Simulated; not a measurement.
The system is Sr2CuO3.

```xyz
6
Lattice="-1.7425 1.9560 6.3440 1.7425 -1.9560 6.3440 1.7425 1.9560 -6.3440" Properties=species:S:1:pos:R:3 pbc="T T T"
Sr    0.0000    1.9560    4.4713
Sr    1.7425    0.0000    1.8727
Cu    0.0000    1.9560    0.0000
O     0.0000    0.0000    0.0000
O     0.0000    1.9560    1.9540
O     1.7425    0.0000    4.3900
```

Base run:

```yaml
Program: an electronic-structure code
Functional: PBE
Potentials_or_basis: built-in PAW
Cutoff: "420 eV (not typed: the program's choice for these potentials)"
k_mesh: 7 × 7 × 7
Occupations: fermi-dirac, width 0.05 eV
Spin: spin-orbit coupling, no magnetisation
```

Its results: band gap on the k mesh none (metal or under the smearing width); pressure 3.2 GPa; largest force 0.188 eV/Å.

Q: The run is repeated on the same cell with these changes: functional from PBE to LDA. What comes out?

A: Band gap on the k mesh none (metal or under the smearing width); pressure -6.2 GPa; largest force 0.181 eV/Å.

LDA binds more tightly than PBE, so the same cell stands under less pressure.

Caveats: the run has no spin polarisation; semilocal functionals often make such compounds metallic where correlation or magnetic order opens a gap, which also shifts bond lengths; the PAW data sets come from PBE, with cores solved anew for the run's functional, which leaves a small shift of forces and pressure (some runs).

Wall times with 6 atoms in the input: LDA band structure with spin-orbit coupling, 2.4 min; PBE band structure with spin-orbit coupling, 2.4 min. They ran on 2 threads of Intel Xeon Platinum 8488C (Sapphire Rapids). This isn't a like-for-like benchmark. The hosts were shared, and the program was a development build.
